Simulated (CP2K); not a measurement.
SiO2:

```
CELL_PARAMETERS angstrom
5.28392 0.00000 0.00000
-0.69844 5.23756 0.00000
-0.69844 -0.79776 5.17645
ATOMIC_POSITIONS crystal
Si 0.28433 0.50000 0.71567
Si 0.50000 0.71567 0.28433
Si 0.71567 0.28433 0.50000
O 0.33352 0.66648 0.00000
O 0.66648 0.00000 0.33352
O 0.00000 0.33352 0.66648
O 0.69051 0.50000 0.30949
O 0.50000 0.30949 0.69051
O 0.30949 0.69051 0.50000
```

The cell comes from a database or a generator and needn't be the stable form of this composition.

Base run:

| Item | Value |
| --- | --- |
| Program | CP2K 2026.2 |
| Functional | PBE |
| Dispersion | rVV10 |
| Potentials or basis | POTENTIAL_UZH Si GTH-PBE-q4, O GTH-PBE-q6; DZVP-MOLOPT-PBE-GTH basis |
| Density cutoff | 8163 eV |
| k mesh | 4 × 4 × 4 |
| Occupations | fermi-dirac, width 0.05 eV |
| Spin | no spin polarisation |

Its results: band gap on the k mesh 6.40 eV, direct; pressure 3.6 GPa; largest force 0.429 eV/Å.

The run is repeated on the same cell with these changes: dispersion from rVV10 to D2. What comes out?

Band gap on the k mesh 6.48 eV, direct; pressure 3.4 GPa; largest force 0.441 eV/Å.

Caveats: the basis of atomic orbitals isn't converged, which shifts pressures, moduli and gaps.

A k mesh can miss the band edges.

Time and hardware: of two timed runs behind this (inputs of 9 atoms), the shorter took 57 s of wall time and the longer 83 s, on 2 MPI ranks of Intel Xeon Platinum 8259CL (Skylake/Cascade Lake). Of these: PBE+D2 single point, 57 s. Launch command: `OMP_NUM_THREADS=1 mpirun -n 2 cp2k.psmp -i sio2_scf.inp -o sio2_scf.out`. The hosts were shared with other jobs, which can slow a run.
